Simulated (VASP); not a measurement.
The system is YbZn.

```
Yb Zn
1.0
     3.62900    0.00000    0.00000
     0.00000    3.62900    0.00000
     0.00000    0.00000    3.62900
Yb Zn
1 1
Direct
  0.00000 0.00000 0.00000
  0.50000 0.50000 0.50000
```

Base run:

```yaml
Program: VASP 6.6.1
Functional: PBE
Potentials_or_basis: VASP PAW PBE potentials, release 64 (Yb, Zn)
Cutoff: 520 eV
k_mesh: 6 × 6 × 6
Occupations: methfessel-paxton, width 0.1 eV
Spin: no spin polarisation
```

Its results: band gap on the k mesh none (metal or under the smearing width); pressure -1.8 GPa.

Problem. The run is repeated on the same cell with these changes: occupations from methfessel-paxton, width 0.1 eV to methfessel-paxton, width 0.2 eV. What comes out?

Solution. Band gap on the k mesh none (metal or under the smearing width); pressure -1.0 GPa.

Caveats: without U or exact exchange the f levels are misplaced, which can shift volumes.

Run times: of two timed runs behind this (PBE single point; inputs of 2 atoms), the shorter took 32 s of wall time and the longer 38 s, on one MPI rank of Intel Xeon Platinum 8488C (Sapphire Rapids). Launch command: `mpirun -np 1 vasp_std > vasp.out`. The hosts were shared with other jobs.
